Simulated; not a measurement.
# SiO2: 17O nuclear quadrupole resonance

Cell: a Materials Project structure (computed, not necessarily an observed phase), ions relaxed with PBE at fixed cell.

Space group P3_121 (No. 152); a = 4.9150, c = 5.4313 Å, γ = 120.00°.

```
site  Wyckoff  site symmetry       x       y       z
  Si       3a            .2.  0.5334  0.5334  0.0000
   O       6c              1  0.2733  0.4103  0.7804
```

One atom of each set is listed.

The numbers come from a DFT calculation (PBE, plane waves and PAW, scalar-relativistic, 420 eV cutoff, Γ-centred 6×6×5 k-points, Fermi–Dirac smearing 0.01 eV).

17O: I = 5/2, Q = -25.58 mb (year-2017 value). Static lattice, zero field.

Problem. The simulated lines lie at 0.925, 1.72 MHz. What are |C_Q|, η and |V_zz| at O?

Solution. For I = 5/2 and η = 0 the lines are 3|C_Q|/20 and twice that; η pulls their ratio below 2. Here |C_Q| = 5.80 MHz, η = 0.24 and |V_zz| = 9.38 × 10²¹ V/m². The calculation gives V_zz positive; the lines don't show the sign. The site has 2 Si at 1.62–1.63 Å, angle 141°.

At O V_zz runs parallel to the line that joins its two neighbours (within 1°).

Cost: the run behind this (9 atoms in its input) needed 44 s on one thread of Arm Neoverse V1, with a peak memory of 0.39 GiB. Launch command: `dft run input.yaml --threads 1 --pin off --max-ram 3072MiB --backend cpu --events-out ev --progress --plain --runs-dir out`. The host was shared with other jobs. The program was a development build.
